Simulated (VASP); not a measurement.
# BaSi2 (P-3m1) in VASP: notebook

One crystal, BaSi2, is run at these levels: PBE, PBE+D3(BJ); tasks: relaxation of cell and atoms.

Everything below comes from runs of VASP 6.6.1. Logs are shortened: lines on timing, memory, paths and dates and some standing lists are left out, and cuts for length are marked.

**1. The crystal as given**

Symmetry: P-3m1, No. 164, trigonal system. The conventional cell has a = 4.106 Å, b = 4.106 Å, c = 5.268 Å, α = 90.00°, β = 90.00°, γ = 120.00°. Ba (site symmetry -3m) has 12 Si at 3.33 to 3.77 Å as nearest neighbours. Around Si (site symmetry 3m) lie 3 Si at 2.44 Å.

The cell is a database's computed one.

**2. Relaxation of cell and atoms, PBE**

INCAR

```
SYSTEM = BaSi2
  ALGO = Normal
  EDIFF = 1E-7
  EDIFFG = -0.005
  ENCUT = 300
  GGA = PE
  IBRION = 2
  ISIF = 3
  ISMEAR = 1
  LASPH = .True.
  LCHARG = .False.
  LREAL = .False.
  LWAVE = .False.
  NELM = 80
  NSW = 90
  PREC = Accurate
  SIGMA = 0.1
```

KPOINTS

```
k-points
0
Gamma
  6 6 4
  0 0 0
```

POSCAR

```
BaSi2                                   
1.0
    4.1057720566     -0.0000000000      0.0000000000
   -2.0528860283      3.5557029031     -0.0000000000
   -0.0000000000      0.0000000000      5.2680535003
  Ba              Si            
     1     2
Direct
     0.0000000000000000    1.0000000000000000    0.0000000000000000
     0.6666666699999979    0.3333333300000021    0.5562314583053303
     0.3333333300000021    0.6666666699999979    0.4437685416946697
```

Potentials or basis: VASP PAW PBE potentials, release 64 (Ba_sv, Si).

On the command line:

```bash
$ cat potpaw_PBE.64/Ba_sv/POTCAR potpaw_PBE.64/Si/POTCAR > POTCAR
$ mpirun -np 1 vasp_std > vasp.out
```

OUTCAR:

```text
SYSTEM = BaSi2
   EDIFF = 1E-7
   EDIFFG = -0.005
   ENCUT = 300
   GGA = PE
   IBRION = 2
   ISIF = 3
   ISMEAR = 1
   LASPH = .True.
   LREAL = .False.
   NELM = 80
   NSW = 90
   PREC = Accurate

 ion  position               nearest neighbor table
   1  0.000  0.000  0.000-   2 3.33   3 3.33   3 3.33   2 3.33   2 3.33   3 3.33   2 3.77   3 3.77
                             3 3.77   2 3.77   2 3.77   3 3.77
   2  0.667  0.333  0.556-   3 2.44   3 2.44   3 2.44   1 3.33   1 3.33   1 3.33   1 3.77   1 3.77
                             1 3.77
   3  0.333  0.667  0.444-   2 2.44   2 2.44   2 2.44   1 3.33   1 3.33   1 3.33   1 3.77   1 3.77
                             1 3.77

  LATTYP: Found a hexagonal cell.
 ALAT       =     4.1057720566
 C/A-ratio  =     1.2830847470

  Lattice vectors:

 A1 = (   4.1057720566,   0.0000000000,   0.0000000000)
 A2 = (  -2.0528860283,   3.5557029031,   0.0000000000)
 A3 = (   0.0000000000,   0.0000000000,   5.2680535003)

Analysis of symmetry for initial positions (statically):
=====================================================================
 Subroutine PRICEL returns:
 Original cell was already a primitive cell.

 Routine SETGRP: Setting up the symmetry group for a
 hexagonal supercell.

 Subroutine GETGRP returns: Found 12 space group operations
 (whereof 12 operations were pure point group operations)
 out of a pool of 24 trial point group operations.

The static configuration has the point symmetry D_3d.

Analysis of symmetry for dynamics (positions and initial velocities):
=====================================================================
 Subroutine PRICEL returns:
 Original cell was already a primitive cell.

 Routine SETGRP: Setting up the symmetry group for a
 hexagonal supercell.

 Subroutine GETGRP returns: Found 12 space group operations
 (whereof 12 operations were pure point group operations)
 out of a pool of 24 trial point group operations.

The dynamic configuration has the point symmetry D_3d.

 Subroutine INISYM returns: Found 12 space group operations
 (whereof 12 operations are pure point group operations),
 and found     1 'primitive' translations

----------------------------------------------------------------------------------------

                                     Primitive cell

  volume of cell :      76.9078

  direct lattice vectors                    reciprocal lattice vectors
     4.105772057  0.000000000  0.000000000     0.243559551  0.140619173  0.000000000
    -2.052886028  3.555702903  0.000000000     0.000000000  0.281238345  0.000000000
     0.000000000  0.000000000  5.268053500     0.000000000  0.000000000  0.189823433

  length of vectors
     4.105772057  4.105772057  5.268053500     0.281238345  0.281238345  0.189823433

  position of ions in fractional coordinates (direct lattice)
     0.000000000  0.000000000  0.000000000
     0.666666670  0.333333330  0.556231458
     0.333333330  0.666666670  0.443768542

  ion indices of the primitive-cell ions
   primitive index   ion index
                 1           1
                 2           2
                 3           3

----------------------------------------------------------------------------------------

 KPOINTS: k-points

Automatic generation of k-mesh.
 Grid dimensions read from file:
 generate k-points for:    6    6    4

 Generating k-lattice:

  Cartesian coordinates                     Fractional coordinates (reciprocal lattice)
     0.040593259  0.023436529  0.000000000     0.166666667  0.000000000  0.000000000
     0.000000000  0.046873058  0.000000000     0.000000000  0.166666667  0.000000000
     0.000000000  0.000000000  0.047455858     0.000000000  0.000000000  0.250000000

  Length of vectors
     0.046873058  0.046873058  0.047455858

  Shift w.r.t. Gamma in fractional coordinates (k-lattice)
     0.000000000  0.000000000  0.000000000

 Subroutine IBZKPT returns following result:
 ===========================================

 Found     24 irreducible k-points:

 Following reciprocal coordinates:
            Coordinates               Weight
  0.000000  0.000000  0.000000      1.000000
  0.166667  0.000000  0.000000      6.000000
  0.333333  0.000000  0.000000      6.000000
  0.500000 -0.000000  0.000000      3.000000
  0.166667  0.166667  0.000000      6.000000
  0.333333  0.166667  0.000000     12.000000
[... 16 lines left out ...]
  0.333333  0.166667  0.500000     12.000000
  0.333333  0.333333  0.500000      2.000000
   k-points           NKPTS =     24   k-points in BZ     NKDIM =     24   number of bands    NBANDS=     13
   number of dos      NEDOS =    301   number of ions     NIONS =      3
   total plane-waves  NPLWV =  17280
   dimension x,y,z NGX =    24 NGY =   24 NGZ =   30
   dimension x,y,z NGXF=    48 NGYF=   48 NGZF=   60
   ions per type =               1   2
   NGX,Y,Z   is equivalent  to a cutoff of   9.72,  9.72,  9.47 a.u.
   NGXF,Y,Z  is equivalent  to a cutoff of  19.44, 19.44, 18.93 a.u.
 SYSTEM =  BaSi2
   PREC   = accura    normal or accurate (medium, high low for compatibility)
   ISTART =      0    job   : 0-new  1-cont  2-samecut
   ICHARG =      2    charge: 1-file 2-atom 10-const
   ISPIN  =      1    spin polarized calculation?
   LNONCOLLINEAR =      F non collinear calculations
   LSORBIT =      F    spin-orbit coupling
   LASPH  =      T    aspherical Exc in radial PAW
   ENCUT  =  300.0 eV  22.05 Ry    4.70 a.u.   5.80  5.80  7.44*2*pi/ulx,y,z
   NELM   =     80;   NELMIN=  2; NELMDL= -5     # of ELM steps
   EDIFF  = 0.1E-06   stopping-criterion for ELM
   LREAL  =      F    real-space projection
   EDIFFG = -.5E-02   stopping-criterion for IOM
   NSW    =     90    number of steps for IOM
   IBRION =      2    ionic relax: 0-MD 1-quasi-New 2-CG
   NFREE  =      1    steps in history (QN), initial steepest desc. (CG)
   ISIF   =      3    stress and relaxation
   ISYM   =      2    0-nonsym 1-usesym 2-fastsym
   POTIM  = 0.5000    time-step for ionic-motion
   TEBEG  =    0.0;   TEEND  =   0.0 temperature during run
   PSTRESS=    0.0 pullay stress
   NELECT =      18.0000    total number of electrons
   NUPDOWN=      -1.0000    fix difference up-down
   EMIN   =  10.00;   EMAX   =-10.00  energy-range for DOS
   EFERMI =   0.00;   METHOD = LEGACY
   ISMEAR =     1;   SIGMA  =   0.10  broadening in eV -4-tet -1-fermi 0-gaus
   EFERMI_NEDOS =   21; number of points for ismear=-14 and -15
   IALGO  =     38    algorithm
   IMIX   =      4    mixing-type and parameters
     AMIX     =   0.40;   BMIX     =  1.00
     AMIX_MAG =   1.60;   BMIX_MAG =  1.00
  volume/ion in A,a.u.               =      25.64       173.00
  Fermi-wavevector in a.u.,A,eV,Ry     =   1.008886  1.906518 13.848708  1.017851
  Thomas-Fermi vector in A             =   2.141781
   LORBIT       =      0    0 simple, 1 ext, 2 COOP (PROOUT), +10 PAW based schemes
   GGA     = PE    functional components
   LHFCALC =     F    Hartree Fock is set to
   AEXX    =    0.0000 exact exchange contribution
   IVDW    =     0    specifies the selected vdW correction
   LEPSILON=     F    determine dielectric tensor
   LRPA    =     F    only Hartree local field effects (RPA)
 conjugate gradient relaxation of ions
 non-spin polarized calculation
 Methfessel and Paxton  Order N= 1 SIGMA  =   0.10
  energy-cutoff  :      300.00
  volume of cell :       76.91
 maximum number of plane-waves:       918
 NGX is ok and might be reduce to    24
   NGX = 11   NGY = 11   NGZ = 15

--------------------------------------- Ionic step        1  -------------------------------------------

 number of electron      18.0000001 magnetization

 Free energy of the ion-electron system (eV)
  ---------------------------------------------------
  ext. energy  EPLUGINS =         0.00000000
  ---------------------------------------------------
  free energy    TOTEN  =       -13.79791335 eV

  energy without entropy =      -13.79911371  energy(sigma->0) =      -13.79831347

------------------------ aborting loop because EDIFF is reached ----------------------------------------

  FORCE on cell =-STRESS in cart. coord.  units (eV):
  Direction    XX          YY          ZZ          XY          YZ          ZX
  --------------------------------------------------------------------------------------
  -------------------------------------------------------------------------------------
  Total        0.0194054      0.0194054      0.0104829      0.0000000     -0.0000000      0.0000000
  in kB        0.4042613      0.4042613      0.2183837      0.0000000     -0.0000000      0.0000000
  external PRESSURE =       0.3423021 kB  Pullay stress =       0.0000000 kB
[... 92 lines left out ...]
  FREE ENERGIE OF THE ION-ELECTRON SYSTEM (eV)
  ---------------------------------------------------
  free  energy   TOTEN  =       -13.7979302890 eV

  energy  without entropy=      -13.7990699835  energy(sigma->0) =      -13.79831019

[... ionic steps 4 to 8 ...]

--------------------------------------- Ionic step        9  -------------------------------------------

 number of electron      17.9999999 magnetization

------------------------ aborting loop because EDIFF is reached ----------------------------------------

  FORCE on cell =-STRESS in cart. coord.  units (eV):
  Direction    XX          YY          ZZ          XY          YZ          ZX
  --------------------------------------------------------------------------------------
  -------------------------------------------------------------------------------------
  Total        0.0255046      0.0255046     -0.0142893      0.0000000      0.0000000     -0.0000000
  in kB        0.5304625      0.5304625     -0.2971978      0.0000000      0.0000000     -0.0000000
  external PRESSURE =       0.2545758 kB  Pullay stress =       0.0000000 kB
[... 59 lines left out ...]
  energy  without entropy=      -13.7986115666  energy(sigma->0) =      -13.79823399

--------------------------------------- Ionic step       11  -------------------------------------------

 number of electron      17.9999997 magnetization

 Free energy of the ion-electron system (eV)
  ---------------------------------------------------
  ext. energy  EPLUGINS =         0.00000000
  ---------------------------------------------------
  free energy    TOTEN  =       -13.79805808 eV

  energy without entropy =      -13.79850448  energy(sigma->0) =      -13.79820688

 E-fermi :   4.9519     XC(G=0):  -9.4479

 val. band max:        4.9132712458   @ k =   0.0000   0.0000   0.5000
 cond. band min:       5.0381700513   @ k =   0.1667   0.0000   0.5000
 fundamental gap:      0.1248988055
 Fermi energy:         4.9519489470

 k-point     1 :       0.0000    0.0000    0.0000
  band No.  band energies     occupation
      1     -22.7943      2.00000
      2      -8.2488      2.00000
      3      -7.6955      2.00000
      4      -7.6955      2.00000
      5      -5.8524      2.00000
      6       2.2403      2.00000
      7       3.0487      2.00000
      8       3.0487      2.00000
      9       4.0768      2.00000
     10       4.8808      1.92761
     11       6.9981      0.00000
     12       6.9981      0.00000
     13       8.4603      0.00000
[... 396 lines left out ...]
  FREE ENERGIE OF THE ION-ELECTRON SYSTEM (eV)
  ---------------------------------------------------
  free  energy   TOTEN  =       -13.7980580849 eV

  energy  without entropy=      -13.7985044829  energy(sigma->0) =      -13.79820688

 reached required accuracy - stopping structural energy minimisation
```

Wall time 47 s (1 thread of Intel Xeon 6975P-C (Granite Rapids), shared host); peak memory 0.15 GiB.

What came out:

```
Free energy                            : -13.7981 eV
Relaxed volume                         : 25.72 Å³/atom
Relaxed cell                           : a = 4.120 Å, b = 4.120 Å, c = 5.249 Å, α = 90.00°, β = 90.00°, γ = 120.00°
Space group after relaxing (to 0.05 Å) : P-3m1 (No. 164)
Energy gained by relaxing              : 0.0 meV/atom
Ionic steps                            : 11
Pressure after relaxing                : 0.0 GPa
Band gap on the k mesh                 : none (metal or under the smearing width)
```

The path:
```tsv
step	energy change (eV)	largest force (eV/Å)	pressure (GPa)	volume (Å³)
1	0.0000	0.0098	0.03	76.91
2	0.0000	0.0095	0.00	76.97
3	0.0000	0.0094	-0.05	77.05
4	0.0000	0.0094	-0.03	77.01
5	0.0000	0.0081	-0.02	77.01
6	-0.0001	0.0046	-0.01	77.02
7	-0.0001	0.0016	0.01	77.03
8	-0.0001	0.0142	0.05	77.04
9	-0.0001	0.0049	0.03	77.03
10	-0.0001	0.0033	0.01	77.07
11	-0.0001	0.0006	-0.02	77.15
```

Final structure:
```cif
data_structure
_symmetry_space_group_name_H-M 'P 1'
_symmetry_Int_Tables_number 1
_cell_length_a 4.1197
_cell_length_b 4.1197
_cell_length_c 5.2494
_cell_angle_alpha 90.000
_cell_angle_beta 90.000
_cell_angle_gamma 120.000
_cell_volume 77.15
loop_
_atom_site_label
_atom_site_type_symbol
_atom_site_fract_x
_atom_site_fract_y
_atom_site_fract_z
_atom_site_occupancy
Ba1 Ba 0.00000 0.00000 0.00000 1
Si1 Si 0.66667 0.33333 0.55387 1
Si2 Si 0.33333 0.66667 0.44613 1
```

Caveat: the cutoff is under 1.25 times the usual one of these potentials, so pressure, stress and relaxed cells hold a basis-set (Pulay) error.

**3. Relaxation of cell and atoms, PBE**

This run uses another cell than the first one, of 25.76 Å³/atom, 1.005 times its volume.

INCAR

```
PREC = Accurate ; ENCUT = 600
EDIFF = 1E-6 ; ISMEAR = 1
SIGMA = 0.1 ; LREAL = F
LASPH = T ; NELM = 80
ALGO = Normal ; ISIF = 3
LWAVE = F ; LCHARG = F
GGA = PE ; IBRION = 2
NSW = 90 ; EDIFFG = -0.01
```

KPOINTS

```
Automatic mesh
0
Gamma
  12 12 7
```

POSCAR

```
BaSi2
1.0
    4.0620253061      0.0000000000      0.0000000000
   -2.0310126531      3.5178171059      0.0000000000
    0.0000000000      0.0000000000      5.4091081100
Ba Si
1 2
Direct
    0.0000000000      0.0000000000      0.0000000000
    0.6666666700      0.3333333300      0.5642358500
    0.3333333300      0.6666666700      0.4357641500
```

Potentials or basis: VASP PAW PBE potentials, release 64 (Ba_sv, Si).

On the command line:

```bash
$ cat potpaw_PBE.64/Ba_sv/POTCAR potpaw_PBE.64/Si/POTCAR > POTCAR
$ mpirun -np 1 vasp_std > vasp.out
```

OUTCAR:

```text
PREC = Accurate
   ENCUT = 600
   EDIFF = 1E-6
   ISMEAR = 1
   LREAL = F
   LASPH = T
   NELM = 80
   ISIF = 3
   GGA = PE
   IBRION = 2
   NSW = 90
   EDIFFG = -0.01

 ion  position               nearest neighbor table
   1  0.000  0.000  0.000-   2 3.33   3 3.33   2 3.33   3 3.33   2 3.33   3 3.33   2 3.85   3 3.85
                             2 3.85   3 3.85   2 3.85   3 3.85
   2  0.667  0.333  0.564-   3 2.45   3 2.45   3 2.45   1 3.33   1 3.33   1 3.33   1 3.85   1 3.85
                             1 3.85
   3  0.333  0.667  0.436-   2 2.45   2 2.45   2 2.45   1 3.33   1 3.33   1 3.33   1 3.85   1 3.85
                             1 3.85

  LATTYP: Found a hexagonal cell.
 ALAT       =     4.0620253061
 C/A-ratio  =     1.3316283633

  Lattice vectors:

 A1 = (   4.0620253061,   0.0000000000,   0.0000000000)
 A2 = (  -2.0310126531,   3.5178171059,   0.0000000000)
 A3 = (   0.0000000000,   0.0000000000,   5.4091081100)

Analysis of symmetry for initial positions (statically):
=====================================================================
 Subroutine PRICEL returns:
 Original cell was already a primitive cell.

 Routine SETGRP: Setting up the symmetry group for a
 hexagonal supercell.

 Subroutine GETGRP returns: Found 12 space group operations
 (whereof 12 operations were pure point group operations)
[... 389 lines left out ...]

 number of electron      17.9999999 magnetization

 Free energy of the ion-electron system (eV)
  ---------------------------------------------------
  ext. energy  EPLUGINS =         0.00000000
  ---------------------------------------------------
  free energy    TOTEN  =       -13.78128026 eV

  energy without entropy =      -13.78161496  energy(sigma->0) =      -13.78139183

 E-fermi :   5.0892     XC(G=0):  -9.4470

 val. band max:        5.0585074362   @ k =   0.0000   0.0833   0.2857
 cond. band min:       5.1034074553   @ k =   0.0833   0.0833   0.2857
 fundamental gap:      0.0449000191
 Fermi energy:         5.0892148955

 k-point     1 :       0.0000    0.0000    0.0000
  band No.  band energies     occupation
      1     -22.8105      2.00000
      2      -8.2813      2.00000
      3      -7.6823      2.00000
      4      -7.6823      2.00000
      5      -5.8643      2.00000
      6       2.1069      2.00000
      7       3.2071      2.00000
      8       3.2071      2.00000
      9       3.9587      2.00000
     10       5.1878     -0.04713
     11       7.0978      0.00000
     12       7.0978      0.00000
     13       8.3944      0.00000
[... 354 lines left out ...]
  band No.  band energies     occupation
      1     -22.7876      2.00000
      2      -8.3075      2.00000
      3      -7.9564      2.00000
      4      -7.7332      2.00000
      5      -5.3567      2.00000
      6       1.0954      2.00000
      7       2.1162      2.00000
      8       2.8634      2.00000
      9       4.4652      2.00000
     10       6.1171     -0.00000
     11       7.0103     -0.00000
     12       7.5644      0.00000
     13       7.8053      0.00000

 [... further k-points ...]

------------------------ aborting loop because EDIFF is reached ----------------------------------------

  FORCE on cell =-STRESS in cart. coord.  units (eV):
  Direction    XX          YY          ZZ          XY          YZ          ZX
  --------------------------------------------------------------------------------------
  -------------------------------------------------------------------------------------
  Total        0.0002270      0.0002270     -0.0044668     -0.0000000     -0.0000000      0.0000000
  in kB        0.0047169      0.0047169     -0.0928157     -0.0000000     -0.0000000      0.0000000
  external PRESSURE =      -0.0277940 kB  Pullay stress =       0.0000000 kB
[... 18 lines left out ...]
  FREE ENERGIE OF THE ION-ELECTRON SYSTEM (eV)
  ---------------------------------------------------
  free  energy   TOTEN  =       -13.7812802615 eV

  energy  without entropy=      -13.7816149581  energy(sigma->0) =      -13.78139183

 reached required accuracy - stopping structural energy minimisation
```

OSZICAR:

```text
N       E                     dE             d eps       ncg     rms          rms(c)
DAV:   1     0.860418470934E+02    0.86042E+02   -0.83241E+03  2912   0.133E+03
DAV:   2    -0.816067574213E+01   -0.94203E+02   -0.90138E+02  3933   0.193E+02
DAV:   3    -0.137848461385E+02   -0.56242E+01   -0.55545E+01  3948   0.485E+01
[... 47 lines left out ...]
       N       E                     dE             d eps       ncg     rms          rms(c)
DAV:   1    -0.137812853666E+02   -0.82430E-04   -0.64183E-03  2912   0.480E-01    0.347E-02
DAV:   2    -0.137812872158E+02   -0.18492E-05   -0.17737E-04  3947   0.900E-02    0.145E-02
DAV:   3    -0.137812808338E+02    0.63820E-05   -0.12720E-05  3539   0.256E-02    0.610E-03
DAV:   4    -0.137812802615E+02    0.57232E-06   -0.20865E-06  2477   0.100E-02
   7 F= -.13781280E+02 E0= -.13781392E+02  d E =-.278481E-03
```

Run time: 5.7 min. Hardware: 1 thread of Intel Xeon Platinum 8259CL at 2.50GHz (Skylake/Cascade Lake), shared host; peak memory 0.33 GiB.

Results:

```
Free energy                            : -13.7813 eV
Relaxed volume                         : 25.70 Å³/atom
Relaxed cell                           : a = 4.082 Å, b = 4.082 Å, c = 5.344 Å, α = 90.00°, β = 90.00°, γ = 120.00°
Space group after relaxing (to 0.05 Å) : P-3m1 (No. 164)
Energy gained by relaxing              : 1.1 meV/atom
Ionic steps                            : 7
Pressure after relaxing                : 0.0 GPa
Band gap on the k mesh                 : none (metal or under the smearing width)
```

The path:
```tsv
step	energy change (eV)	largest force (eV/Å)	pressure (GPa)	volume (Å³)
1	0.0000	0.0611	0.08	77.29
2	-0.0017	0.0554	-0.09	77.44
3	-0.0024	0.0487	-0.27	77.61
4	-0.0031	0.0384	0.03	77.09
5	-0.0031	0.0374	0.05	77.05
6	-0.0033	0.0198	0.03	77.08
7	-0.0034	0.0006	0.00	77.10
```

Final structure:
```
Ba Si
1.0
     4.08157    0.00000    0.00000
    -2.04078    3.53474    0.00000
     0.00000    0.00000    5.34437
Ba Si
1 2
Direct
  0.00000 0.00000 0.00000
  0.66667 0.33333 0.56094
  0.33333 0.66667 0.43906
```

(Part 1 of 2 ends here.)
